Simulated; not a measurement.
Relaxed structure of H2O on the (100) surface of PbS, two molecules per 70.4 Å² (the molecule's atoms stand last):

```xyz
30
Lattice="8.3923 0.0000 0.0000 0.0000 8.3923 0.0000 0.0000 0.0000 24.5405" Properties=species:S:1:pos:R:3 pbc="T T T"
Pb    2.0981    2.0981    8.0000
Pb    2.0981    6.2942    8.0000
Pb    6.2942    2.0981    8.0000
Pb    6.2942    6.2942    8.0000
S     4.1962    4.1962    8.0000
S     4.1962    0.0000    8.0000
S     0.0000    4.1962    8.0000
S     0.0000    0.0000    8.0000
Pb    4.2001    4.1718   10.8482
Pb    4.2003   -0.0015   10.8522
Pb    0.0038    4.1951   10.8535
Pb    0.0035   -0.0246   10.8465
S     6.2854    6.2961   10.8487
S     6.3003    2.0986   10.7868
S     2.1046    6.2947   10.7864
S     2.0897    2.1000   10.8484
Pb    6.2745    6.1935   13.7251
Pb    6.3511    2.0457   13.7614
Pb    2.1577    6.2378   13.7603
Pb    2.0789    1.9995   13.7240
S     0.0460    0.0828   13.8227
S    -0.0465    4.3176   13.8212
S     4.1482    0.1195   13.8164
S     4.2437    4.2758   13.8257
O     1.0179    6.4150   16.2480
H     0.4456    5.6501   16.0298
H     0.5152    7.1894   15.9100
O     5.2052   10.5843   16.2509
H     4.7004   11.3623   15.9269
H     4.6439    9.8206   16.0001
```

All numbers below come from DFT PBE+D3(BJ), scalar-relativistic, plane waves, PAW. Cutoff 420 eV; k points 2×2×1 on the computed 30-atom cell (Γ-centred); Gaussian smearing, width 0.05 eV; no spin polarisation. A dipole correction removes the field between periodic images along c.

The slab and the molecular layer are also computed alone at these places.

Task: How does the adsorption energy per molecule split into interaction and deformation?

Result: E_ads = -0.478 eV: interaction of the rigid parts -0.493 eV, deformation of the slab +0.022 eV, deformation of the molecule with its lateral interactions -0.007 eV.

Task: How much charge moves across the plane at z = 14.87 Å, midway between slab and molecule?

Result: About 0.02 electrons a cell move down to the slab; half the integral of |Δρ| is 0.43 e.

Task: How does the density difference (whole less rigid parts, positive where electrons gather), summed over the plane, run along c?

Result: (z (Å), Δρ (e/Å)): (6.14, -0.002), (6.27, -0.002), (6.54, -0.001), (6.68, 0.001), (6.82, 0.002), (7.09, 0.006), (7.23, 0.006), (7.36, 0.006), (7.63, 0.002), (7.77, -0.001), (7.91, -0.004), (8.18, -0.008), (8.32, -0.007), (8.45, -0.006), (8.73, -0.002), (8.86, 0.003), (9.00, 0.009), (9.27, 0.016), (9.41, 0.018), (9.54, 0.016), (9.82, 0.006), (9.95, -0.002), (10.09, -0.010), (10.36, -0.023), (10.50, -0.026), (10.63, -0.024), (10.91, 0.007), (11.04, 0.025), (11.18, 0.037), (11.45, 0.039), (11.59, 0.027), (11.72, 0.009), (12.00, -0.030), (12.13, -0.043), (12.27, -0.050), (12.54, -0.036), (12.68, -0.015), (12.82, 0.012), (13.09, 0.056), (13.22, 0.057), (13.36, 0.046), (13.63, 0.017), (13.77, 0.006), (13.91, 0.001), (14.18, 0.004), (14.32, -0.005), (14.45, -0.016), (14.72, 0.000), (14.86, 0.026), (15.00, 0.051), (15.27, 0.066), (15.41, 0.052), (15.54, 0.026), (15.81, -0.041), (15.95, -0.048), (16.09, -0.012), (16.36, -0.003), (16.50, -0.047), (16.63, -0.063), (16.91, -0.046), (17.04, -0.036), (17.18, -0.027), (17.45, -0.014), (17.59, -0.010), (17.72, -0.007), (18.00, -0.003), (18.13, -0.002), (18.27, -0.001), (18.54, -0.001), (18.68, 0.000)

Wall time of the runs, where recorded: PBE+D3(BJ) cell relaxation (2 atoms), 2.7 s on 4 threads; PBE+D3(BJ) single point (3 runs, 6 to 30 atoms), 3.2 to 24 s each on 4 threads; PBE+D3(BJ) relaxation (4 runs, 3 to 30 atoms), 35 s to 13 min each on 1 to 4 threads. They ran on various Arm Neoverse and Intel Xeon processors (where recorded). Launch command of the longest: `dft run input.yaml --threads 4 --pin off --max-ram 10240MiB --backend cpu --events-out ev --progress --plain --runs-dir out`. Each time covers all that its run computed. Some hosts were shared with other jobs. The program was a development build.
